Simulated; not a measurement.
Na$_{2}$Te: all-electron results

```yaml
crystal:
  lattice:
    - [0.00000, 3.65700, 3.65700]
    - [3.65700, 0.00000, 3.65700]
    - [3.65700, 3.65700, 0.00000]
  atoms:
    - { symbol: Na, position: [0.25000, 0.25000, 0.25000] }
    - { symbol: Na, position: [0.75000, 0.75000, 0.75000] }
    - { symbol: Te, position: [0.00000, 0.00000, 0.00000] }
```

Atoms are numbered in the order listed.

The cell is COD entry 1010877, as deposited and not checked against the literature; nothing was relaxed. It differs from other determinations.

Spin–orbit coupling is left out, though it moves levels of the heavy atoms by tenths of an eV or more.

Levels of theory: DFT, PBE, all-electron LAPW, scalar-relativistic; DFT, PBE, PAW with the program's default frozen-core files, scalar-relativistic.

For LAPW: a Γ-centred 8×8×8 k mesh, Fermi–Dirac smearing of 0.03 eV, basis error target 0.5 meV/atom, no spin polarisation. PAW takes a cutoff of 420 eV at this cell. The runs share mesh, smearing and spin set-up. Values come from LAPW unless marked.

* Pressure at this cell: 0.15 GPa
* Band gap: 2.05 eV, direct at Γ
* Löwdin charges (with 0.07 e of the cell spilling out of the atomic basis, so their sizes and signs hang on that basis): Na1 0.59, Te3 -1.10 e
* Bader charges (from the PAW run): Na1 +0.80, Te3 -1.60 e
* Volume per atom: 32.60 Å³

Of two timed runs behind this (inputs of 3 atoms), the shorter took 4.9 s of wall time and the longer 12 s, on one thread (processor not recorded). The program was a development build.
